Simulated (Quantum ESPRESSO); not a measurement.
The system is LaSe.

```
La Se
1.0
     0.00000    3.03000    3.03000
     3.03000    0.00000    3.03000
     3.03000    3.03000    0.00000
La Se
1 1
Direct
  0.00000 0.00000 0.00000
  0.50000 0.50000 0.50000
```

```yaml
Program: Quantum ESPRESSO 7.5
Task: phonons
Functional: PBEsol
Potentials_or_basis: GBRV 1.5 PBEsol
Cutoff: 612 eV
Density_cutoff: 4898 eV
k_mesh: 8 × 8 × 8
Occupations: gaussian, width 0.136 eV
Spin: no spin polarisation
Mixing_beta: 0.5
Most_SCF_iterations: 120
SCF_threshold: 4e-10 Ry
```

The cell and the atoms were relaxed first, to 27.30 Å³/atom (a = 4.258 Å, b = 4.258 Å, c = 4.258 Å, α = 60.00°, β = 60.00°, γ = 60.00°), and the response was taken there.

Which optical modes does the crystal have at the zone centre, and which show in infrared and Raman spectra?

The optical modes are T1u. Infrared active: T1u. None is Raman active.

Optical modes at Γ, degenerate ones joined:
| cm⁻¹ | components | symmetry | active in |
| --- | --- | --- | --- |
| 187 | 3 | T1u | IR |

Run time: the PBEsol phonon run behind this needed 8.9 min on one thread of Arm Neoverse V1. The host was shared with other jobs.
